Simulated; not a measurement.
Input and command of a calculation (plane waves; scalar-relativistic PAW potentials unless the input names others):

```yaml
crystal:
  lattice:
    - [-2.8748763853, 2.8748763853, -5.1306942125]
    - [-5.7497527706, 0.0, 0.0]
    - [2.8748763853, 12.5503556202, 7.3303923118]
  atoms:
    - { symbol: Mg, position: [0.2477163284, 0.4753160377, 0.1151484038] }
    - { symbol: Mg, position: [0.74087079, 0.401323345, 0.4603174799] }
    - { symbol: Mg, position: [0.624427713, 0.7438142109, 0.0288561348] }
    - { symbol: Mg, position: [0.1175821746, 0.6698215182, 0.3740252109] }
    - { symbol: Si, position: [-0.0125519792, -0.1356730014, 0.632902018] }
    - { symbol: Si, position: [0.4942935592, -0.0616803087, 0.2877329419] }
    - { symbol: Si, position: [0.8710049438, 0.2068178645, 0.2014406728] }
    - { symbol: Si, position: [0.3641594054, 0.1328251718, 0.546609749] }
    - { symbol: P, position: [0.9360720207, 0.9017868058, 0.0720022693] }
    - { symbol: P, position: [0.4292264823, 0.8277941131, 0.4171713454] }
    - { symbol: P, position: [0.5801824466, 0.5879428552, 0.1728681571] }
    - { symbol: P, position: [0.0733369083, 0.5139501625, 0.5180372332] }
    - { symbol: P, position: [0.1826492515, 0.2803470964, 0.2445868074] }
    - { symbol: P, position: [0.6758037131, 0.2063544037, 0.5897558835] }
    - { symbol: P, position: [0.2782705179, -0.0167979921, 0.6614745338] }
    - { symbol: P, position: [0.7851160563, 0.0571947006, 0.3163054576] }
basis:
  ecutwfc: 420
kpoints:
  mp_grid: { grid: [5, 6, 3] }
hamiltonian:
  xc: pbe
scf:
  occupations: { method: gaussian, width: 0.05 }
  max_iter: 50
output:
  forces: true
  eigenvalues: true
  stress: true
total_charge: 4
```

```bash
dft run input.yaml --threads 2 --pin off --max-ram 5120MiB --backend cpu --events-out ev --progress --plain --runs-dir out
```

Abridged log:
```
Pseudopotentials: kind: paw
Pseudopotential: Mg, paw, valence charge 10, recommended cutoff 420 eV (normal)
Pseudopotential: Si, paw, valence charge 4, recommended cutoff 420 eV (normal)
Pseudopotential: P, paw, valence charge 5, recommended cutoff 420 eV (normal)
Functional definition: PBE
Crystal: 16 atoms, lattice volume = 491.408 Å³
Basis set: ecut = 420 eV, 9591 PW (Γ), exchange–correlation on 90×80×200 points (8 copies of the dense FFT grid, shifted against one another)
Bands: 62, of which v1, the nominal top of the filled ones, is band 46 counted from 1 (45 counted from 0)
Symmetry: 1 space group operations
Space group: P1 (ITA 1), of the structure as read, at distance tolerance 7.9e-5 Å
k-points: 46 of 90 (time reversal used)
Initial density: superposition of atomic densities (neutral atoms scaled as one to the charged cell's electrons: chi_scale 0, normalization atom), corrected by the library's trained network
Initial wavefunctions: pseudopotential atomic-orbital guess
Functional: x = pbe(κ = 0.804, μ = 0.21951497), c = pbe(β = 0.06672455)
SCF iter   1: F=—  HF=-16321.449925 eV  |F-HF|=—  |Δ(HF+E_count)|=         —  Δρ=7.07e-2  dr2=2.31e2  ethr=1.77e-3  ⟨swp⟩=11.6  Hψ=17754  notcnv=0  defer=68
SCF iter   2: F=—  HF=-16322.215609 eV  |F-HF|=—  |Δ(HF+E_count)|=   7.66e-1  Δρ=7.92e-2  dr2=1.76e2  ethr=1.77e-3  ⟨swp⟩=14.4  Hψ=19205  notcnv=0  defer=522
SCF iter   3: F=—  HF=-16295.418512 eV  |F-HF|=—  |Δ(HF+E_count)|=    2.68e1  Δρ=3.04e-2  dr2=2.88e1  ethr=1.77e-3  ⟨swp⟩=12.5  Hψ=12116  notcnv=0  defer=292
automatic band count: iteration 3 solves 58 bands in place of 62: the levels show a gap, and the empty bands left out lie too high to hold charge; the band table lists the bands solved (type scf.n_extra_bands for more)
SCF iter   4: F=—  HF=-16293.771290 eV  |F-HF|=—  |Δ(HF+E_count)|=    1.65e0  Δρ=2.03e-2  dr2=1.12e1  ethr=1.77e-3  ⟨swp⟩=9.8  Hψ=13390  notcnv=0  defer=200
automatic band count: iteration 4 solves 62 bands in place of 58: the levels no longer show a gap clear of their residuals, so the SCF keeps every band
SCF iter   5: F=—  HF=-16293.119882 eV  |F-HF|=—  |Δ(HF+E_count)|=   6.51e-1  Δρ=7.62e-3  dr2=1.12e0  ethr=1.77e-3  ⟨swp⟩=3.0  Hψ=4718  notcnv=0  defer=453
SCF iter   6: F=—  HF=-16293.045498 eV  |F-HF|=—  |Δ(HF+E_count)|=   7.44e-2  Δρ=3.02e-3  dr2=1.90e-1  ethr=1.22e-3  ⟨swp⟩=2.0  Hψ=2572  notcnv=0  defer=453
SCF iter   7: F=—  HF=-16293.044099 eV  |F-HF|=—  |Δ(HF+E_count)|=   1.40e-3  Δρ=8.29e-4  dr2=1.10e-2  ethr=2.06e-4  ⟨swp⟩=2.3  Hψ=2662  notcnv=0  defer=453
SCF iter   8: F=—  HF=-16293.045336 eV  |F-HF|=—  |Δ(HF+E_count)|=   1.24e-3  Δρ=5.53e-4  dr2=6.49e-3  ethr=1.19e-5  ⟨swp⟩=2.0  Hψ=3470  notcnv=0  defer=453
SCF iter   9: F=—  HF=-16293.045054 eV  |F-HF|=—  |Δ(HF+E_count)|=   2.82e-4  Δρ=2.08e-4  dr2=5.87e-4  ethr=7.05e-6  ⟨swp⟩=1.2  Hψ=2406  notcnv=0  defer=453
SCF iter  10: F=—  HF=-16293.045025 eV  |F-HF|=—  |Δ(HF+E_count)|=   2.89e-5  Δρ=9.65e-5  dr2=8.60e-5  ethr=6.39e-7  ⟨swp⟩=2.1  Hψ=3334  notcnv=0  defer=453
SCF iter  11: F=—  HF=-16293.044924 eV  |F-HF|=—  |Δ(HF+E_count)|=   1.01e-4  Δρ=4.92e-5  dr2=4.11e-5  ethr=9.34e-8  ⟨swp⟩=2.4  Hψ=3992  notcnv=0  defer=453
SCF iter  12: F=—  HF=-16293.044922 eV  |F-HF|=—  |Δ(HF+E_count)|=   2.53e-6  Δρ=2.07e-5  dr2=6.98e-6  ethr=4.47e-8  ⟨swp⟩=1.2  Hψ=2407  notcnv=0  defer=453
SCF iter  13: F=—  HF=-16293.044922 eV  |F-HF|=—  |Δ(HF+E_count)|=   1.34e-7  Δρ=6.80e-6  dr2=5.12e-7  ethr=7.59e-9  ⟨swp⟩=2.0  Hψ=2758  notcnv=0  defer=453
SCF iter  14: F=—  HF=-16293.044922 eV  |F-HF|=—  |Δ(HF+E_count)|=   1.36e-8  Δρ=2.72e-6  dr2=1.00e-7  ethr=1.09e-10  ⟨swp⟩=18.9  Hψ=19063  notcnv=0
SCF iter  15: F=-16293.044922 eV  HF=-16293.044922 eV  |F-HF|=1.53e-8  |Δ(HF+E_count)|=   5.07e-9  Δρ=1.21e-6  dr2=1.98e-8  ethr=1.09e-10  ⟨swp⟩=4.0  Hψ=8135  notcnv=0
SCF 1 converged in 15 iterations: F = -16293.044922 eV  dr2 = 1.98e-8
SCF converged after 15 iterations
Free energy (F): -16293.044922 eV
Harris-Foulkes:  -16293.044922 eV  (|F-HF|=1.53e-8)
Internal energy: -16293.034283 eV  (E = F + TS)
E sigma→0 (E₀):  -16293.039602 eV
Entropy (-TS):   -0.010638 eV (-0.665 meV/atom)
Fermi energy:    1.399472 eV
--- Forces (eV/Å), atoms counted from 1 ---
  atom   1  Mg    -0.24851831     0.18048269     0.24600924
  atom   2  Mg    -0.17128561     0.04278998     0.03316751
  atom   3  Mg    -0.15832647    -0.09593187    -0.37639131
  atom   4  Mg    -0.17780042    -0.15970157    -0.08550809
  atom   5  Si    -0.73226747    -1.21534248    -0.63545586
  atom   6  Si    -0.24071335    -0.12174925     0.03905375
  atom   7  Si     0.20594170    -0.13504479    -0.21701554
  atom   8  Si     0.02140558    -0.38506520    -0.03740797
  atom   9  P      0.25330152    -0.05658454     0.57625629
  atom  10  P      0.03168010     0.00706245    -0.03498993
  atom  11  P      0.15833185    -0.20699030    -0.26072407
  atom  12  P      0.22786835     0.72554185     0.45121265
  atom  13  P      0.01923474    -0.13133622    -0.18484485
  atom  14  P      0.21799090     0.44354401     0.32947795
  atom  15  P      0.56346077     1.17373542     0.20044484
  atom  16  P      0.02969150    -0.06539556    -0.04326992
--- Stress (GPa, compression-positive) ---
        0.869731       0.020987       0.288112
        0.020987       0.481050      -0.785118
        0.288112      -0.785118       0.286110
  P = ⅓ Tr σ = 0.5456 GPa (5.456 kbar)
```

Question: What should be changed?

Answer: The fault is a net charge on a solid that should be neutral, 4 electrons a cell too few, offset by a uniform background, so that energy and pressure hang on that convention (total_charge: not typed → 4, the first being the value of the sound run). Setting it back cures it. The run converged all the same, with a total energy on another zero, pressure 0.55 GPa (with the neutralising background of the charged cell), largest force 1.555 eV/Å, no gap on the mesh, so convergence alone doesn't show that an input is right. A reference run from the same start on usual settings converged with pressure -1.17 GPa, largest force 1.931 eV/Å, no gap on the mesh.

It took 83 s on 2 threads of Intel(R) Xeon(R) Platinum 8488C (Sapphire Rapids), with other jobs on the host, peak memory 1.4 GiB.